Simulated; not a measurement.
# Calculated quadrupolar parameters for VOF₃

The cell is a diffraction structure from the COD whose atoms were relaxed with PBE, the cell held.

Space group P2_1/c (No. 14); a = 5.5690, b = 5.0070, c = 9.3410 Å, β = 91.32°.

```
site  Wyckoff  site symmetry       x       y       z
   V       4e              1  0.6768  0.9189  0.3773
   O       4e              1  0.8061  0.6676  0.4405
  F9       4e              1  0.6505  0.1386  0.5467
 F13       4e              1  0.9085  0.1179  0.3178
 F17       4e              1  0.5538  0.8019  0.2110
```

One atom of each set is listed.

Method: Kohn–Sham DFT, r2SCAN, plane waves and PAW, scalar-relativistic, 500 eV cutoff, Γ-centred 4×5×3 k-points, Fermi–Dirac smearing 0.02 eV.

C_Q = eQV_zz/h, which is 24.18 MHz for Q = 1 b and V_zz = 10²¹ V/m²; η = (V_xx − V_yy)/V_zz.

V-51: I = 7/2, Q = -52.00 mb; ¹⁷O: I = 5/2, Q = -25.58 mb. Q values from Pyykkö, Mol. Phys. 116, 1328 (2018).

```csv
site,atoms,first shell,V_zz (10²¹ V/m²),η,C_Q (MHz)
V,4,"1 O at 1.56 Å, 4 F at 1.73–1.99 Å",-3.85,0.74,4.84
O,4,1 V at 1.56 Å,-1.99,0.88,1.23
F9,4,"2 V at 1.94–1.99 Å, angle 107°",-8.60,0.85,–
F13,4,1 V at 1.73 Å,-7.63,0.99,–
F17,4,1 V at 1.78 Å; also 1 V at 2.44 Å,9.20,0.57,–
```

At F17 V_zz points along its bond to V (within 4°).

F has no stable isotope with a ground-state quadrupole moment in the table, so no C_Q is given.

The largest force is 0.8 eV/Å, so the atoms aren't at the calculated equilibrium and relaxing them would move these values. Where η is near 1 the sign of V_zz means little.

Hardware: 1 thread of Arm Neoverse V2 (aarch64; 8 cores open to the job, memory cap 3.0 GiB, no GPU), a shared host with a load of 0.4 a core. Wall time 1.7 min, CPU time 1.7 min, peak memory 1.3 GiB.
